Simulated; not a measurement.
Lu2SeO2 (P-3m1) under strain

Lu2SeO2 (P-3m1) from a database of computed structures, relaxed with r2SCAN. The symmetry is P-3m1 (No. 164, trigonal); a = 3.742 Å, c = 6.681 Å in the conventional setting, 16.20 Å³ an atom. Lu is surrounded by 4 O at 2.23 Å and 3 Se at 2.91 Å; Se is surrounded by 6 Lu at 2.91 Å; O is surrounded by 4 Lu at 2.23 Å.

The axes x, y and z are those of this cell:
```
Lu Se O
1.0
     3.74162    0.00000    0.00000
    -1.87081    3.24034    0.00000
     0.00000    0.00000    6.68124
Lu Se O
2 1 2
Direct
  0.33333 0.66667 0.29149
  0.66667 0.33333 0.70851
  0.00000 0.00000 0.00000
  0.33333 0.66667 0.62568
  0.66667 0.33333 0.37432
```

Unstrained: PBE gives an indirect gap of 2.074 eV, from A to Γ; the least direct gap is 2.161 eV at Γ. r2SCAN gives an indirect gap of 2.513 eV, from A to Γ; the least direct gap is 2.596 eV at Γ. The HSE06 gap is indirect, 3.032 eV (A to Γ), below the direct gap of 3.111 eV at Γ. Meshes: PBE 12×12×4, r2SCAN 12×12×4, HSE06 6×6×2. Strains are changes of length per length. After each strain the atoms were relaxed again with r2SCAN within the symmetry that the strain leaves, so tilts or polar shifts that break it weren't tested; points keep the names that they have in the unstrained zone. The values are computed, spin-unpolarised, and not measurements.

Changes of the least gap in eV (an overlap counts as a negative gap):
```json
{"strain": "uniaxial -0.59 % along z", "volume change (%)": "-0.6", "space group": "P-3m1", "PBE": "+0.045", "r2SCAN": "+0.043", "HSE06": "+0.048", "energy rise, r2SCAN (meV/atom)": "0.4"}
{"strain": "biaxial +4.23 % in x and y, z held", "volume change (%)": "+8.6", "space group": "P-3m1", "PBE": "-0.101", "r2SCAN": "-0.097", "HSE06": "-0.097", "energy rise, r2SCAN (meV/atom)": "48.4"}
```

Uniaxial -0.59 % along z, other directions held. HSE06: the gap goes from 3.032 to 3.080 eV (+0.048 eV). Stress change with r2SCAN, compression positive: xx +0.48, yy +0.48, zz +1.35 GPa.

Biaxial +4.23 % in x and y, z held. HSE06: the gap goes from 3.032 to 2.935 eV (-0.097 eV). Stress change with r2SCAN, compression positive: xx -10.19, yy -10.19, zz -5.44 GPa.

The runs are scalar-relativistic, without spin-orbit coupling.

The meshes of the hybrids are coarse, so their gaps aren't converged to the digits shown.

Wall-clock times with 5 atoms in the input: PBE single point (3 runs), 8.1 to 12 s each; r2SCAN single point (3 runs), 15 to 26 s each; HSE06 single point (3 runs), 80 s to 2.1 min each. They ran on 4 threads of Arm Neoverse V1. Launch command: `dft run input.yaml --threads 4 --pin off --max-ram 4608MiB --backend cpu --events-out ev --progress --plain --runs-dir out`. This isn't a like-for-like benchmark. The hosts were shared with other jobs. The program was a development build.
